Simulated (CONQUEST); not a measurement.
# HgTe under changes of volume

One of the cells (32.157 Å³/atom); the others are scaled copies at fixed shape and fractional positions:

```xyz
4
Lattice="4.4972 0.0000 0.0000 0.0000 4.4972 0.0000 0.0000 0.0000 6.3600" Properties=species:S:1:pos:R:3 pbc="T T T"
Hg    0.0000    0.0000    0.0000
Hg    2.2486    2.2486    3.1800
Te    0.0000    0.0000    3.1800
Te    2.2486    2.2486    0.0000
```

Measurements of this composition are mostly on another form, of space group No. 216.

- Program: CONQUEST 1.3
- Functional: LDA-PZ
- Potentials or basis: PseudoDojo NC LDA, DZP, grid of 48 × 48 × 60 points
- k mesh: 5 × 5 × 4
- Occupations: fermi-dirac, width 0.05 eV
- Spin: no spin polarisation

| volume (Å³/atom) | energy over the lowest point (meV/atom) | pressure (GPa) |
| --- | --- | --- |
| 30.228 | 0.00 | -5.5 |
| 30.871 | 23.42 | -6.2 |
| 31.514 | 49.09 | -6.6 |
| 32.157 | ? | ? |
| 32.801 | 104.67 | -7.2 |
| 33.444 | 134.27 | -7.5 |
| 34.087 | 164.96 | -7.8 |

Problem. What does the run at 32.157 Å³/atom give?

Solution. Energy over the lowest point 76.23 meV/atom; pressure -6.9 GPa.

Worked out: A Birch-Murnaghan fit of order 3 (a polynomial in V^(-2/3)) to the other rows has no minimum within the range. It gives 76.12 meV/atom at 32.157 Å³/atom, against the run's 76.23, and -dE/dV = -6.9 GPa, against -6.9.

Energies are extrapolated to zero smearing.

Caveats: the basis of atomic orbitals isn't converged, which shifts pressures, moduli and gaps; the run breaks the cell's symmetry a little (some runs).

Timing: 7 timed runs behind this (LDA-PZ equation of state) took 22 to 28 s of wall time each (median 23 s), on one thread of Intel Xeon 6975P-C (Granite Rapids). Launch command: `Conquest`. The hosts were shared with other jobs, which can slow a run.
